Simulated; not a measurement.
## HfTe2: single point with PBE

HfTe2:

```xyz
3
Lattice="3.9924 0.0000 0.0000 -1.9962 3.4575 0.0000 0.0000 0.0000 7.0324" Properties=species:S:1:pos:R:3 pbc="T T T"
Hf   -0.0085    0.0185    0.0195
Te    1.9908    1.1833    5.2423
Te   -0.0496    2.3228    1.7454
```

The cell is a database's computed one.

The cell isn't the ideal one: atoms moved at random, drawn with an rms of 0.05 Å.

```yaml
Program: an electronic-structure code
Task: single point
Functional: PBE
Potentials_or_basis: built-in PAW
Cutoff: "420 eV (not typed: the program's choice for these potentials)"
k_mesh: 8 × 8 × 4
Occupations: fermi-dirac, width 0.05 eV
Spin: no spin polarisation
```

```yaml
Pressure: -0.2 GPa
Largest_force: 0.486 eV/Å
Band_gap_on_the_k_mesh: none (metal or under the smearing width)
```

Forces in eV/Å, atoms in the order of the input:
```
Hf  -0.085  0.020 -0.478
Te  -0.067 -0.034  0.269
Te   0.151  0.014  0.209
```

Stress tensor (GPa, compression positive):
```
-0.43 -0.24  0.61
-0.24 -0.33  0.13
 0.61  0.13  0.08
```

Levels at points of the mesh, in eV from the Fermi level:
```csv
k point,band 25,band 26,band 27,band 28,band 29,band 30,band 31,band 32,band 33,band 34
"(0.00, 0.00, 0.00)",-2.12,-2.10,-0.23,0.31,0.35,0.84,0.90,0.94,3.81,3.92
"(0.00, 0.00, -0.50)",-2.27,-2.09,-2.05,0.18,0.19,0.88,0.92,1.31,4.17,4.25
"(0.00, -0.50, 0.00)",-3.41,-2.60,-2.37,-2.15,-1.23,0.11,2.35,2.39,3.32,4.47
"(0.00, -0.50, -0.50)",-3.90,-2.58,-2.28,-1.34,-0.98,-0.09,2.35,2.40,3.68,3.86
"(-0.50, 0.00, 0.00)",-3.44,-2.66,-2.32,-2.18,-1.23,0.11,2.36,2.41,3.32,4.52
"(-0.50, 0.00, -0.50)",-3.93,-2.57,-2.32,-1.31,-0.98,-0.06,2.36,2.41,3.66,3.82
"(-0.50, -0.50, 0.00)",-3.40,-2.58,-2.39,-2.13,-1.23,0.10,2.35,2.37,3.32,4.49
"(-0.50, -0.50, -0.50)",-3.89,-2.59,-2.27,-1.35,-0.98,-0.10,2.35,2.39,3.70,3.90
```

It took 21 s on 2 threads of Arm Neoverse V2, with other jobs on the host, peak memory 0.58 GiB.

The run has no spin-orbit coupling, so splittings on Hf, Te are missing.
